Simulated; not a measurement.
The cell is an 8-atom cell of InBi2S4Cl (C2/m) from a materials database; cell and atoms were relaxed with r2SCAN+rVV10. In has 6 S at 2.59–2.65 Å; Bi has 6 S at 2.68–3.25 Å and 2 Cl at 3.12 Å; S has 1 In at 2.59 Å and 3 Bi at 2.68–3.25 Å; S has 2 In at 2.65 Å and 3 Bi at 2.71–3.14 Å; Cl has 4 Bi at 3.12 Å.

Space group C2/m (No. 12). a = 12.381 Å, b = 3.907 Å, c = 8.469 Å, α = 90.00°, β = 114.99°, γ = 90.00°
```
atom  site  symmetry       x       y       z
  In    2a       2/m  0.0000  0.0000  0.0000
  Bi    4i         m  0.7965  0.0000  0.2767
   S    4i         m  0.6622  0.5000  0.3180
   S    4i         m  0.8749  0.5000  0.0548
  Cl    2d       2/m  0.0000  0.5000  0.5000
```

3 runs of the program on this cell differ in the functional (and in the settings that go with it). Levels are in eV from each run's valence top; v1 is the last filled band, c1 the first empty one.

Run A, mean stress +0.2 GPa (compression positive):
```tsv
point	v4	v3	v2	v1	c1	c2
Γ	-0.97	-0.82	-0.77	0.00	2.96	3.33
C	-0.98	-0.86	-0.79	-0.66	2.89	3.73
Y₂	-0.51	-0.39	-0.30	-0.17	2.74	3.84
```

Run B, mean stress +0.1 GPa (compression positive):
```tsv
point	v4	v3	v2	v1	c1	c2
Γ	-0.98	-0.83	-0.79	0.00	3.64	4.02
C	-1.00	-0.88	-0.81	-0.67	3.57	4.41
Y₂	-0.52	-0.40	-0.30	-0.17	3.41	4.52
```

Run C, mean stress +1.0 GPa (compression positive):
```tsv
point	v4	v3	v2	v1	c1	c2
Γ	-0.89	-0.76	-0.61	-0.03	2.49	2.88
C	-0.86	-0.77	-0.73	-0.60	2.44	3.28
Y₂	-0.44	-0.36	-0.26	-0.15	2.34	3.34
```

Problem. Match the runs to r2SCAN, HSE06, PBE0.

Solution. A is HSE06, B is PBE0, C is r2SCAN. In order of the gap: r2SCAN 1.95, HSE06 2.34, PBE0 2.99 eV.

The values are computed, spin-unpolarised, and not measurements.

Spin-orbit coupling is left out; in compounds of Pb, Bi, Tl or Hg it can lower a gap by up to about 1 eV, split its edges or invert the bands.

The stress of a hybrid is loosely converged in these runs.

The meshes of the hybrids are coarse, so their gaps aren't converged to the digits shown.

Timing: 6 timed runs behind this (inputs of 8 atoms) needed 21 s to 3.3 min of wall time each (median 1.9 min), on 4 threads of Arm Neoverse V1. Among them: PBE band structure, 21 s; r2SCAN single point, 37 s; PBE0 single point, 2.9 min; HSE06 single point, 3.1 min; r2SCAN+rVV10 relaxation, 3.3 min. Launch command: `dft run input.yaml --threads 4 --pin off --max-ram 5529MiB --backend cpu --events-out ev --progress --plain --runs-dir out`. The times give a sense of scale, and aren't a controlled comparison. The hosts were shared, so the times are rough. The program was a development build.
